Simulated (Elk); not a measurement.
# Bi (P2/m) in Elk: a series of runs

The runs below take Bi through band structure, with PBEsol, LDA.

All numbers are computed with Elk 11.2.3 (patched build); they aren't measurements. Logs are shortened: lines on timing, memory, paths and dates and some standing lists are left out, and cuts for length are marked.

## (1) The crystal as given

Symmetry: P2/m, No. 10, monoclinic system. Conventional cell: a = 3.238 Å, b = 3.222 Å, c = 6.444 Å, α = 90.00°, β = 90.72°, γ = 90.00°. Bi (site symmetry m) is surrounded by 6 Bi at 3.22 to 3.24 Å.

This isn't the form of Bi at room conditions, which is rhombohedral.

## (2) Band structure, PBEsol

elk.in

```
tasks
  0
  21

xctype
  22

rgkmax
  8.0

gmaxvr
  14.0

lmaxapw
  10

lmaxo
  10

nrmtscf
  1.5

nempty
  8

epspot
  1e-06

epsengy
  1e-05

maxscl
  120

stype
  3

swidth
  0.001837466

tforce
  .true.

plot1d
  9 80
  0.0 0.0 0.0
  0.0 0.0 0.5
  -0.4969406608 0.0 0.512346095
  -0.5 0.0 0.5
  -0.5 0.5 0.5
  -0.5030593392 0.5 0.487653905
  -0.5 0.5 0.0
  -0.5 0.0 0.0
  -0.5030593392 0.0 0.487653905

sppath
  './'

avec
  6.11964419343 0.00000000000 0.00000000000
  0.00000000000 6.08802354603 0.00000000000
  -0.15203768727 0.00000000000 12.17718498724

atoms
  1
  'Bi.in'
  2
  0.5442472500 0.0000000000 0.7495778900   0.000 0.000 0.000
  0.4557527500 0.0000000000 0.2504221100   0.000 0.000 0.000

ngridk
  8 8 4
```

Bi.in

```
 'Bi'                                       : spsymb
 'bismuth'                                  : spname
  -83.0000                                  : spzn
   380947.9285                              : spmass
  0.219529E-06    2.8000    49.7254    700    : rminsp, rmt, rmaxsp, nrmt
  24                                        : nstsp
   1   0   1   2.00000  T                   : nsp, lsp, ksp, occsp, spcore
   2   0   1   2.00000  T
   2   1   1   2.00000  T
   2   1   2   4.00000  T
   3   0   1   2.00000  T
   3   1   1   2.00000  T
   3   1   2   4.00000  T
   3   2   2   4.00000  T
   3   2   3   6.00000  T
   4   0   1   2.00000  T
   4   1   1   2.00000  T
   4   1   2   4.00000  T
   4   2   2   4.00000  T
   4   2   3   6.00000  T
   4   3   3   6.00000  T
   4   3   4   8.00000  T
   5   0   1   2.00000  T
   5   1   1   2.00000  T
   5   1   2   4.00000  T
   5   2   2   4.00000  F
   5   2   3   6.00000  F
   6   0   1   2.00000  F
   6   1   1   1.00000  F
   6   1   2   2.00000  F
   1                                        : apword
    0.1500   0  F                           : apwe0, apwdm, apwve
   0                                        : nlx
   5                                        : nlorb
   0   2                                    : lorbl, lorbord
    0.1500   0  F                           : lorbe0, lorbdm, lorbve
    0.1500   1  F
   1   2                                    : lorbl, lorbord
    0.1500   0  F                           : lorbe0, lorbdm, lorbve
    0.1500   1  F
   2   2                                    : lorbl, lorbord
    0.1500   0  F                           : lorbe0, lorbdm, lorbve
    0.1500   1  F
   2   2                                    : lorbl, lorbord
    0.1500   0  F                           : lorbe0, lorbdm, lorbve
   -0.9498   0  T
   0   2                                    : lorbl, lorbord
    0.1500   0  F                           : lorbe0, lorbdm, lorbve
   -0.5393   0  T
```

Potentials or basis: APW+lo.

Launch:

```
$ OMP_NUM_THREADS=2 elk
```

INFO.OUT:

```text
┌─────────────────────────┐
│ Elk code version 11.2.3 │
└─────────────────────────┘

All units are atomic (Hartree, Bohr, etc.)

┌─────────────────────────────────────────────────┐
│ Ground-state run starting from atomic densities │
└─────────────────────────────────────────────────┘

Lattice vectors :
   6.119644193       0.000000000       0.000000000
   0.000000000       6.088023546       0.000000000
 -0.1520376873       0.000000000       12.17718499

Reciprocal lattice vectors :
   1.026723958      -0.000000000      0.1281911511E-01
   0.000000000       1.032056670      -0.000000000
   0.000000000       0.000000000      0.5159801148

Unit cell volume      :    453.6797545
Brillouin zone volume :   0.5467517802

Muffin-tin inner radius fraction :   0.1000000000E-01

Nuclei treated as point charges

Species : 1 (Bi)
 parameters loaded from : Bi.in
 name : bismuth
 nuclear charge    :   -83.00000000
 electronic charge :    83.00000000
 atomic mass :    380947.9285
 muffin-tin radius :    2.800000000
 number of radial points in muffin-tin :   1049
 inner part over the whole radius :   0.9974849821E-02
 number on inner part of muffin-tin    :    761
 approximate nuclear radius :   0.1052171418E-03
 number of mesh points to nuclear radius :    412
 atomic positions (lattice), magnetic fields (Cartesian) :
  1 :   0.04424725  0.00000000  0.24957789    0.00000000  0.00000000  0.00000000
  2 :  -0.04424725  0.00000000 -0.24957789    0.00000000  0.00000000  0.00000000

Total number of atoms per unit cell :    2
Total muffin-tin volume :    183.9046452
 ratio of muffin-tin to unit cell volume :   0.4053622480

Spin treatment :
 spin-unpolarised

Number of Bravais lattice symmetries :    4
Number of crystal symmetries         :    4
Crystal has inversion symmetry
Real symmetric eigensolver will be used

k-point grid :      8     8     4
k-point offset :    0.000000000       0.000000000       0.000000000
k-point set is reduced with full crystal symmetry group
Total number of k-points :       90

Muffin-tin radius times maximum |G+k| :    8.000000000
 using average radius
Maximum |G+k| for APW functions       :    2.857142857
Maximum (1/2)|G+k|²                   :    4.081632653
Maximum |G| for potential and density :    14.00000000
Constant for pseudocharge density :   10
 order of it for each species :   17
 order of it for pair densities of each species (exact exchange by exxq0 0: 21) :   13
Radial integration step length :    1

G-vector grid sizes :     28    28    56
Number of G-vectors :    21049

Maximum angular momentum used for
 APW functions            :   10
 outer part of muffin-tin :   10
 inner part of muffin-tin :    2

Total nuclear charge    :   -166.0000000
Total core charge       :    136.0000000
Total valence charge    :    30.00000000
Total excess charge     :    0.000000000
Total electronic charge :    166.0000000

Effective Wigner radius, rₛ :   0.8673297315

Number of empty states         :     16
Total number of valence states :     32
Total number of core states    :    136

Third-order local-orbitals added for an l without core states : T
Total number of local-orbitals :     30

Exchange-correlation functional :     22     0     0
 PBEsol, Phys. Rev. Lett. 100, 136406 (2008)
 gradient requirement :    1
 generalised gradient approximation (GGA)

Smearing type :    3
[... 16 lines left out ...]

Energies :
 Fermi                       :     0.85934153428528E-01
 sum of occupied eigenvalues :     -26762.683920753
 electron kinetic            :      50471.375906893
 core electron kinetic       :      50176.501840658
 Coulomb                     :     -92837.845222499
 Coulomb potential           :     -76185.677559485
 nuclear-nuclear             :     -3206.3894840537
 electron-nuclear            :     -103127.03417201
 Madelung                    :     -54745.006442756
 xc potential                :     -1048.3822681611
 exchange                    :     -774.33263369629
 correlation                 :     -11.464326344200
 electron entropic           :    -0.52043885108008E-03
 total energy                :     -43152.266796085

Density of states at Fermi energy :    50.39329325
 (states/Hartree/unit cell)

Estimated indirect band gap :   0.4640793751E-03
 from k-point 47 to k-point 43
Estimated direct band gap   :   0.2549089197E-02
 at k-point 82

Charges :
 core                        :    136.0000000
 valence                     :    30.00000000
 interstitial                :    3.667741735
 muffin-tins (core leakage)
  species : 1 (Bi)
   atom 1                    :    81.16612913     (  0.7021643971E-03)
   atom 2                    :    81.16612913     (  0.7021643971E-03)
 total in muffin-tins        :    162.3322583
 total calculated charge     :    165.9986004
 total charge                :    166.0000000
 error                       :   0.1399642746E-02

┌─────────────────┐
│ Loop number : 2 │
└─────────────────┘

Energies :
 Fermi                       :     0.87042369703966E-01
 sum of occupied eigenvalues :     -26762.563058563
 electron kinetic            :      50470.071973822
 core electron kinetic       :      50175.397001089
 Coulomb                     :     -92837.897664345
 Coulomb potential           :     -76185.634844805
 nuclear-nuclear             :     -3206.3894840537
 electron-nuclear            :     -103127.17937345
 Madelung                    :     -54745.080241942
 xc potential                :     -1047.0001875799
 exchange                    :     -774.33490749292
 correlation                 :     -11.464352384575
 electron entropic           :    -0.52045162771186E-03
 total energy                :     -43153.625470852

Density of states at Fermi energy :    50.39214336
 (states/Hartree/unit cell)

Estimated indirect band gap :   0.4637217728E-03
 from k-point 47 to k-point 43
Estimated direct band gap   :   0.2547767393E-02
 at k-point 82

Charges :
 core                        :    136.0000000
 valence                     :    30.00000000
 interstitial                :    3.666999906
 muffin-tins (core leakage)
  species : 1 (Bi)
   atom 1                    :    81.16650005     (  0.7017835432E-03)
   atom 2                    :    81.16650005     (  0.7017835432E-03)
 total in muffin-tins        :    162.3330001
 total calculated charge     :    165.9986011
 total charge                :    166.0000000
 error                       :   0.1398882150E-02

RMS change in Kohn-Sham potential (target) :   0.9998335660E-01 (  0.1000000000E-05)
Absolute change in total energy (target)   :    1.358674767     (  0.1000000000E-04)

[... 13 loops left out; their totals and residuals stand in TOTENERGY.OUT and RMSDVS.OUT ...]

┌──────────────────┐
│ Loop number : 16 │
└──────────────────┘

Energies :
 Fermi                       :     0.21538704750063
 sum of occupied eigenvalues :     -26744.228068315
 electron kinetic            :      50473.995517959
 core electron kinetic       :      50176.983965130
 Coulomb                     :     -92839.759472349
 Coulomb potential           :     -76182.832188918
 nuclear-nuclear             :     -3206.3894840537
 electron-nuclear            :     -103133.52057742
 Madelung                    :     -54748.343377890
 xc potential                :     -1035.3913973563
 exchange                    :     -774.43936856230
 correlation                 :     -11.465625387704
 electron entropic           :    -0.52073033644948E-03
 total energy                :     -43151.669469070

Density of states at Fermi energy :    50.20764527
 (states/Hartree/unit cell)

Estimated indirect band gap :   0.4389750596E-03
 from k-point 47 to k-point 43
Estimated direct band gap   :   0.2465136278E-02
 at k-point 82

Charges :
 core                        :    136.0000000
 valence                     :    30.00000000
 interstitial                :    3.616134519
 muffin-tins (core leakage)
  species : 1 (Bi)
   atom 1                    :    81.19193274     (  0.6765714868E-03)
   atom 2                    :    81.19193274     (  0.6765714868E-03)
 total in muffin-tins        :    162.3838655
 total calculated charge     :    165.9986514
 total charge                :    166.0000000
 error                       :   0.1348585931E-02

RMS change in Kohn-Sham potential (target) :   0.8037370669E-08 (  0.1000000000E-05)
Absolute change in total energy (target)   :   0.7424896467E-05 (  0.1000000000E-04)

Convergence targets achieved

┌──────────────────┐
│ Loop number : 17 │
└──────────────────┘

Energies :
 Fermi                       :     0.21538704792407
 sum of occupied eigenvalues :     -26744.228068170
 electron kinetic            :      50473.995518462
 core electron kinetic       :      50176.983965794
 Coulomb                     :     -92839.759472670
 Coulomb potential           :     -76182.832189241
 nuclear-nuclear             :     -3206.3894840537
 electron-nuclear            :     -103133.52057771
 Madelung                    :     -54748.343378049
 xc potential                :     -1035.3913973905
 exchange                    :     -774.43936856520
 correlation                 :     -11.465625387754
 electron entropic           :    -0.52073033522031E-03
 total energy                :     -43151.669468892

Density of states at Fermi energy :    50.20764524
 (states/Hartree/unit cell)

Estimated indirect band gap :   0.4389750690E-03
 from k-point 47 to k-point 43
Estimated direct band gap   :   0.2465136240E-02
 at k-point 82

Charges :
 core                        :    136.0000000
 valence                     :    30.00000000
 interstitial                :    3.616134528
 muffin-tins (core leakage)
  species : 1 (Bi)
   atom 1                    :    81.19193274     (  0.6765714915E-03)
   atom 2                    :    81.19193274     (  0.6765714915E-03)
 total in muffin-tins        :    162.3838655
 total calculated charge     :    165.9986514
 total charge                :    166.0000000
 error                       :   0.1348585940E-02

┌──────────────────────────────┐
│ Self-consistent loop stopped │
└──────────────────────────────┘

Warning : core states of species 1 leak from the muffin-tin :   0.6765714915E-03

Wrote STATE.OUT

Warning : forces can be off the total's slope at a low rgkmax or by a GGA

Forces :
 species :    1 (Bi)
  atom :    1
   Hellmann-Feynman          :    -0.01313314    0.00000000   -0.00621166
   IBS                       :     0.01328239   -0.00000000    0.00602584
   total force               :     0.00014925    0.00000000   -0.00018582
   total magnitude           :     0.00023834
  atom :    2
   Hellmann-Feynman          :     0.01313314   -0.00000000    0.00621166
   IBS                       :    -0.01328239    0.00000000   -0.00602584
   total force               :    -0.00014925    0.00000000    0.00018582
   total magnitude           :     0.00023834
```

Wall time 73 s (2 threads of Arm Neoverse V1, shared host); peak memory 0.16 GiB.

What came out:

| Item | Value |
| --- | --- |
| Free energy | -1174216.7451 eV |
| Largest force | 0.012 eV/Å |
| Band gap along the path | none (metal or under the smearing width) |
| Density of states at the Fermi level | 1.85 states/eV per cell |

Forces in eV/Å, atoms in the order of the input:
```
Bi   0.008  0.000 -0.010
Bi  -0.008  0.000  0.010
```

Levels at the corners of the path, in eV from the Fermi level:
| point | band 13 | band 14 | band 15 | band 16 | band 17 | band 18 |
| --- | --- | --- | --- | --- | --- | --- |
| Γ | -5.06 | 3.25 | 3.29 | 3.31 | 4.87 | 5.28 |
| Y | -1.82 | -1.79 | 3.94 | 4.03 | 4.13 | 4.15 |
| H | -4.35 | -4.27 | 0.10 | 0.38 | 5.29 | 5.53 |
| C | -4.33 | -4.30 | 0.19 | 0.28 | 5.38 | 5.43 |
| E | -2.43 | -2.41 | -2.40 | -2.39 | 2.17 | 2.28 |
| M1 | -2.45 | -2.44 | -2.38 | -2.36 | 2.08 | 2.37 |
| A | -3.16 | -3.08 | -1.41 | -1.38 | -1.24 | 2.73 |
| X | -5.02 | -3.21 | -3.07 | 2.37 | 5.27 | 5.53 |
| H1 | -4.35 | -4.27 | 0.10 | 0.38 | 5.29 | 5.53 |

Caveat: spin-orbit coupling is left out, which moves the levels of the heavy elements; forces at this basis size can be off by some per cent; some core charge leaks from the spheres.

## (3) Band structure, LDA

Edit elk.in of step 2 so:

```diff
@@ -5,3 +5,3 @@
 xctype
-  22
+  3
```

Bi.in is that of step 2.

Potentials or basis: APW+lo.

Launch:

```
$ OMP_NUM_THREADS=2 elk
```

INFO.OUT:

```text
┌─────────────────────────┐
│ Elk code version 11.2.3 │
└─────────────────────────┘

All units are atomic (Hartree, Bohr, etc.)

┌─────────────────────────────────────────────────┐
│ Ground-state run starting from atomic densities │
└─────────────────────────────────────────────────┘

Lattice vectors :
   6.119644193       0.000000000       0.000000000
   0.000000000       6.088023546       0.000000000
 -0.1520376873       0.000000000       12.17718499

Reciprocal lattice vectors :
   1.026723958      -0.000000000      0.1281911511E-01
   0.000000000       1.032056670      -0.000000000
   0.000000000       0.000000000      0.5159801148

Unit cell volume      :    453.6797545
Brillouin zone volume :   0.5467517802

Muffin-tin inner radius fraction :   0.1000000000E-01

Nuclei treated as point charges

Species : 1 (Bi)
 parameters loaded from : Bi.in
 name : bismuth
 nuclear charge    :   -83.00000000
 electronic charge :    83.00000000
 atomic mass :    380947.9285
 muffin-tin radius :    2.800000000
 number of radial points in muffin-tin :   1049
 inner part over the whole radius :   0.9974849821E-02
 number on inner part of muffin-tin    :    761
 approximate nuclear radius :   0.1052171418E-03
 number of mesh points to nuclear radius :    412
[... 177 lines left out ...]
 electron entropic           :    -0.52150899196405E-03
 total energy                :     -43140.097188006
[... 9 lines left out ...]
Charges :
 core                        :    136.0000000
 valence                     :    30.00000000
 interstitial                :    3.582657977
 muffin-tins (core leakage)
  species : 1 (Bi)
   atom 1                    :    81.20867101     (  0.6806682054E-03)
   atom 2                    :    81.20867101     (  0.6806682054E-03)
 total in muffin-tins        :    162.4173420
 total calculated charge     :    165.9986433
 total charge                :    166.0000000
 error                       :   0.1356701212E-02

RMS change in Kohn-Sham potential (target) :   0.7866718509E-08 (  0.1000000000E-05)
Absolute change in total energy (target)   :   0.5401685485E-05 (  0.1000000000E-04)

Convergence targets achieved

┌──────────────────┐
│ Loop number : 17 │
└──────────────────┘

Energies :
 Fermi                       :     0.20911298929763
 sum of occupied eigenvalues :     -26737.260646707
 electron kinetic            :      50450.385354079
 core electron kinetic       :      50152.518812462
 Coulomb                     :     -92816.242055267
 Coulomb potential           :     -76159.632512214
 nuclear-nuclear             :     -3206.3894840537
 electron-nuclear            :     -103109.67815936
 Madelung                    :     -54736.425799160
 xc potential                :     -1028.0134885720
 exchange                    :     -756.76516355496
 correlation                 :     -17.474801760068
 electron entropic           :    -0.52150899155907E-03
 total energy                :     -43140.097188012
[... 9 lines left out ...]
Charges :
 core                        :    136.0000000
 valence                     :    30.00000000
 interstitial                :    3.582657982
 muffin-tins (core leakage)
  species : 1 (Bi)
   atom 1                    :    81.20867101     (  0.6806682070E-03)
   atom 2                    :    81.20867101     (  0.6806682070E-03)
 total in muffin-tins        :    162.4173420
 total calculated charge     :    165.9986433
 total charge                :    166.0000000
 error                       :   0.1356701215E-02

┌──────────────────────────────┐
│ Self-consistent loop stopped │
└──────────────────────────────┘

Warning : core states of species 1 leak from the muffin-tin :   0.6806682070E-03

Wrote STATE.OUT

Forces :
 species :    1 (Bi)
  atom :    1
   Hellmann-Feynman          :    -0.01440085   -0.00000000   -0.00671573
   IBS                       :     0.01424554    0.00000000    0.00646213
   total force               :    -0.00015531    0.00000000   -0.00025360
   total magnitude           :     0.00029738
  atom :    2
   Hellmann-Feynman          :     0.01440085    0.00000000    0.00671573
   IBS                       :    -0.01424554    0.00000000   -0.00646213
   total force               :     0.00015531    0.00000000    0.00025360
   total magnitude           :     0.00029738
```

stdout:

```text
┌─────────────────────────────────┐
│ Elk code version 11.2.3 started │
└─────────────────────────────────┘

┌──────────────────┐
│ Current task : 0 │
└──────────────────┘

Info(findsymcrys): atomic basis shift (lattice) :
  0.5000000000       0.000000000      0.5000000000
See GEOMETRY.OUT for new atomic positions

┌───────────────────┐
│ Current task : 21 │
└───────────────────┘

Info(bandstr):
 Band structure plot written to BAND_Sss_Aaaaa.OUT
 for all species and atoms

 Columns in the file are :
  distance, eigenvalue, total atomic character, l character (l = 0...3)

 Fermi energy is at zero in plot

 Vertex location lines written to BANDLINES.OUT

┌──────────────────┐
│ Elk code stopped │
└──────────────────┘
```

It took 73 s on 2 threads of Arm Neoverse V1, shared host; peak memory 0.16 GiB.

What came out:

```yaml
Free_energy: -1173901.8473 eV
Largest_force: 0.015 eV/Å
Band_gap_along_the_path: none (metal or under the smearing width)
Density_of_states_at_the_Fermi_level: 1.84 states/eV per cell
```

Forces in eV/Å, atoms in the order of the input:
```
Bi  -0.008  0.000 -0.013
Bi   0.008  0.000  0.013
```

Levels at the corners of the path, in eV from the Fermi level:
| point | band 13 | band 14 | band 15 | band 16 | band 17 | band 18 |
| --- | --- | --- | --- | --- | --- | --- |
| Γ | -5.02 | 3.22 | 3.26 | 3.28 | 4.82 | 5.22 |
| Y | -1.81 | -1.77 | 3.91 | 4.00 | 4.09 | 4.11 |
| H | -4.32 | -4.25 | 0.09 | 0.37 | 5.38 | 5.62 |
| C | -4.30 | -4.27 | 0.18 | 0.27 | 5.47 | 5.52 |
| E | -2.42 | -2.40 | -2.39 | -2.38 | 2.14 | 2.24 |
| M1 | -2.44 | -2.43 | -2.37 | -2.35 | 2.04 | 2.34 |
| A | -3.14 | -3.07 | -1.42 | -1.38 | -1.25 | 2.84 |
| X | -4.98 | -3.19 | -3.06 | 2.45 | 5.21 | 5.50 |
| H1 | -4.32 | -4.25 | 0.09 | 0.37 | 5.38 | 5.62 |

Caveat: spin-orbit coupling is left out, which moves the levels of the heavy elements; some core charge leaks from the spheres.
